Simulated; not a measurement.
**Stability of a relaxed cell of Al₂HgSe₄**

Atoms and cell were relaxed at zero pressure (5.9 % in volume from the start). The relaxed cell:

```
CELL_PARAMETERS angstrom
0.00000 5.86420 0.00000
5.86420 0.00000 0.00000
2.93210 2.93210 -5.46459
ATOMIC_POSITIONS crystal
Al 0.75000 0.25000 0.50000
Hg 0.00000 0.00000 0.00000
Se 0.40712 0.41086 0.72379
Se 0.58914 0.13091 0.27621
Se 0.86909 0.86535 0.72379
Se 0.13465 0.59288 0.27621
Al 0.50000 0.50000 0.00000
```

Space group I-4 (No. 82); conventional cell a = 5.864 Å, b = 5.864 Å, c = 10.929 Å, α = 90.00°, β = 90.00°, γ = 90.00°.

Method: PBE, PAW datasets, plane waves to 420 eV, 5×5×5 Γ-centred mesh, fermi-dirac occupations of width 0.100 eV. Spin: none; no U, no spin-orbit coupling.

Where does it lie against the elements?

-0.694 eV an atom at 0 K against the elements' lowest computed crystals and the free molecules of gases, with no empirical correction.

Is it stable against splitting into other phases?

Among the phases that we computed and relaxed alike, the lowest mixture with other formulas is 71 % Al2Se3 + 29 % HgSe (shares of atoms). The cell lies 30 meV an atom below it, so this formula doesn't split. No lower structure of the same formula is in the table beyond the error of 20 meV, so it is stable at this level.

The start was: a database entry at a slightly scaled volume.

Caveats: differences under 20 meV an atom lie within the error of meshes and cutoff; the relaxation keeps the start's symmetry, so a distorted cell may lie lower; no spin-orbit coupling, which can move compounds of heavy elements by tens of meV.

The run behind this (7 atoms in its input) took 78 s (wall time) on 2 threads of Arm Neoverse V2. The command was `dft run input.yaml --threads 2 --pin off --max-ram 3584MiB --backend cpu --events-out ev --progress --plain --runs-dir out`. The host was shared, and the program was a development build.
